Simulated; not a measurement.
SrLaAlO4 (I4mm) from a database structure was relaxed with 4 functionals, cell and atoms free, the symmetry of the start kept (meshes: PBE 8×8×8, r2SCAN 8×8×8, PBEsol 8×8×8, LDA 8×8×8). Spin-unpolarised throughout; all numbers are computed.

The PBE result:
```cif
data_structure
_symmetry_space_group_name_H-M 'I4mm'
_symmetry_Int_Tables_number 107
_cell_length_a 3.7968
_cell_length_b 3.7968
_cell_length_c 12.5601
_cell_angle_alpha 90.000
_cell_angle_beta 90.000
_cell_angle_gamma 90.000
_cell_volume 181.07
loop_
_atom_site_label
_atom_site_type_symbol
_atom_site_symmetry_multiplicity
_atom_site_Wyckoff_symbol
_atom_site_fract_x
_atom_site_fract_y
_atom_site_fract_z
_atom_site_occupancy
Sr1 Sr 2 a 0.50000 0.50000 0.14255 1
La1 La 2 a 0.00000 0.00000 0.35841 1
Al1 Al 2 a 0.00000 0.00000 0.00509 1
O1 O 2 a 0.50000 0.50000 0.33891 1
O2 O 2 a 0.00000 0.00000 0.16367 1
O3 O 4 b 0.00000 0.50000 0.49568 1
```

It is tetragonal, I4mm (No. 107); conventional cell a = 3.797 Å, c = 12.560 Å, 12.93 Å³ an atom. Sr has 9 O at 2.47–2.70 Å; La has 9 O at 2.45–2.70 Å; Al has 6 O at 1.90–2.09 Å; O has 1 Al at 2.09 Å and 1 Sr at 2.47 Å and 4 La at 2.70 Å; O has 1 Al at 1.99 Å and 1 La at 2.45 Å and 4 Sr at 2.70 Å; O has 2 Al at 1.90 Å and 2 La at 2.56 Å and 2 Sr at 2.65 Å.

Task: Order the functionals by the relaxed volume, smallest first.
A. PBEsol
B. r2SCAN
C. PBE
D. LDA

Result: D (12.14 Å³/atom), A (12.49 Å³/atom), B (12.67 Å³/atom), C (12.93 Å³/atom).

Task: How does the cell change with r2SCAN?

Result: a = 3.766 Å, c = 12.510 Å; the volume differs by -2.0 % from PBE's. Sr is surrounded by 9 O at 2.47–2.68 Å; La is surrounded by 9 O at 2.45–2.67 Å; Al is surrounded by 6 O at 1.89–2.08 Å (further sites aren't listed).

Task: What lattice does PBEsol give?

Result: a = 3.753 Å, c = 12.413 Å; the volume differs by -3.4 % from PBE's. Sr has 9 O at 2.44–2.67 Å; La has 9 O at 2.41–2.66 Å; Al has 6 O at 1.88–2.06 Å (further sites aren't listed).

Task: Held at the r2SCAN cell, what mean stress do LDA and PBE find, and does its sign point to their own minimum?

Result: Yes. LDA -6.88 GPa, and its relaxed volume is -4.2 % from r2SCAN's; PBE +3.17 GPa, and its relaxed volume is +2.1 % from r2SCAN's. Compression counts positive, so a positive stress asks for a larger cell.

Wall-clock times with 7 atoms in the input: LDA single point, 16 s; PBE band structure, 16 s; PBE relaxation, 44 s; LDA relaxation, 66 s; PBEsol relaxation, 71 s; r2SCAN relaxation, 1.7 min. They ran on 2 threads of AMD EPYC 7R13 (Zen 3). Launch command: `dft run input.yaml --threads 2 --pin off --max-ram 29491MiB --backend cpu --events-out ev --progress --plain --runs-dir out`. This isn't a like-for-like benchmark. The hosts were shared, and the program was a development build.
